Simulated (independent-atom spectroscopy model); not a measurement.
Simulated survey. Each area is atoms × Dirac-Hartree-Slater cross section × dipole angular factor (unpolarised light) × TPP-2M mean free path, with flat transmission and tabulated elemental binding energies, so there are no chemical shifts. The TPP-2M gap parameter is set to 0, which shortens the paths if the solid is an insulator. At this photon energy non-dipole terms are ignored and TPP-2M is extrapolated. Listed are full shells bound by more than 14 eV, with kinetic energy above 150 eV and area above 1 % of the strongest (a doublet is listed only if both partners pass the cuts on binding and kinetic energy, and then whole if its stronger partner passes 1 %); Auger lines and the 2s levels of N, O and F are left out, and shallow levels are bands in real solids. Conditions: photon energy 2984.3 eV, 90° between source and analyser; density 2.287 g/cm³.

Q: Every element of the compound shows at least one peak. Which elements are present, and in what ratio?

```tsv
binding energy (eV)	relative intensity
18.0	1.2
25.4	10.0
44.3	14.7
284.2	22.5
346.2	55.9
349.7	29.0
401.6	81.8
438.4	100.0
```

In this model the signal per atom, relative to the largest, is 0.225 for the peak at 284.2, 1.00 for the peak at 438.4, 0.409 for the peak at 401.6.

A: CaCN₂. Assignments: 18.0 C 2s, 25.4 Ca 3p, 44.3 Ca 3s, 284.2 C 1s, 346.2 Ca 2p3/2, 349.7 Ca 2p1/2, 401.6 N 1s, 438.4 Ca 2s. Intensity over signal per atom gives C 22.5/0.225 ≈ 100, Ca 100.0/1.00 ≈ 100, N 81.8/0.409 ≈ 200, in the ratio 1 : 1 : 2.
